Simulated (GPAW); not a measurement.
Write an ASE script for GPAW 26.7.0 that does the following.

```
Task                : single point
Functional          : PBE
Potentials or basis : GPAW PAW data sets (gpaw-data 1.2.1)
Cutoff              : 600 eV
Basis               : pw
k mesh              : 8 × 8 × 4
Occupations         : gaussian, width 0.026 eV
Spin                : collinear spin, ferromagnetic start
Starting moments    : [0.0, 0.0, 3.0] μB
Maxiter             : 150
```

The system is FeI2.

```xyz
3
Lattice="4.0400 0.0000 0.0000 -2.0200 3.4987 0.0000 0.0000 0.0000 6.7500" Properties=species:S:1:pos:R:3 pbc="T T T"
I     2.0200    1.1662    5.0625
I     0.0000    2.3325    1.6875
Fe    0.0000    0.0000    0.0000
```

These files were run (other wordings do the same):

run.py

```python
from ase import Atoms
from ase.dft.bandgap import bandgap
from ase.io import write
from ase.units import GPa
from gpaw import GPAW, PW

atoms = Atoms(['I', 'I', 'Fe'],
              cell=[[4.04, 0.0, 0.0],
                    [-2.02, 3.4987426313, 0.0],
                    [0.0, 0.0, 6.75]],
              scaled_positions=[[0.6666666667, 0.3333333333, 0.75],
                                [0.3333333333, 0.6666666667, 0.25],
                                [0.0, 0.0, 0.0]],
              pbc=True)
atoms.set_initial_magnetic_moments([0.0, 0.0, 3.0])

calc = GPAW(mode=PW(600),
            xc='PBE',
            kpts={'size': (8, 8, 4), 'gamma': True},
            occupations={'name': 'methfessel-paxton', 'order': 0, 'width': 0.026000000000000002},
            nbands=23,
            convergence={'density': 1e-05, 'energy': 1e-05},
            maxiter=150,
            txt='gpaw.txt')
atoms.calc = calc
energy = atoms.get_potential_energy()
forces = atoms.get_forces()
stress = atoms.get_stress()
calc.write('gs.gpw')
write('result.traj', atoms)
print(f'Energy: {energy:.6f} eV')
print('Forces (eV/A):')
print(forces.round(4))
print('Stress (GPa):', (stress / GPa).round(3))
print('Moments:', calc.get_magnetic_moments().round(3))
print('Fermi level:', round(calc.get_fermi_level(), 4), 'eV')
print(f'Gap: {bandgap(calc)[0]:.4f} eV, direct: {bandgap(calc, direct=True)[0]:.4f} eV')
```

Potentials or basis: GPAW PAW data sets (gpaw-data 1.2.1), pw.

Launch:

```console
$ OMP_NUM_THREADS=1 python run.py
```

Results of the run:

```json
{
  "Pressure": "-1.1 GPa",
  "Largest force": "0.561 eV/Å",
  "Band gap on the k mesh": "none (metal or under the smearing width)",
  "Net moment": "4.00 μB per cell",
  "Site moments": "I +0.13; Fe +3.33 μB"
}
```

Caveat: the cell's inner coordinates are idealised or old, which leaves forces on the atoms; this functional lacks dispersion, which binds the layers, so the pressure and a relaxed spacing across them are unreliable; semilocal functionals often make such compounds metallic where correlation or magnetic order opens a gap, which also shifts bond lengths.

Run time: 2.1 min on 1 thread of Arm Neoverse V2 (shared host), peak memory 0.29 GiB.
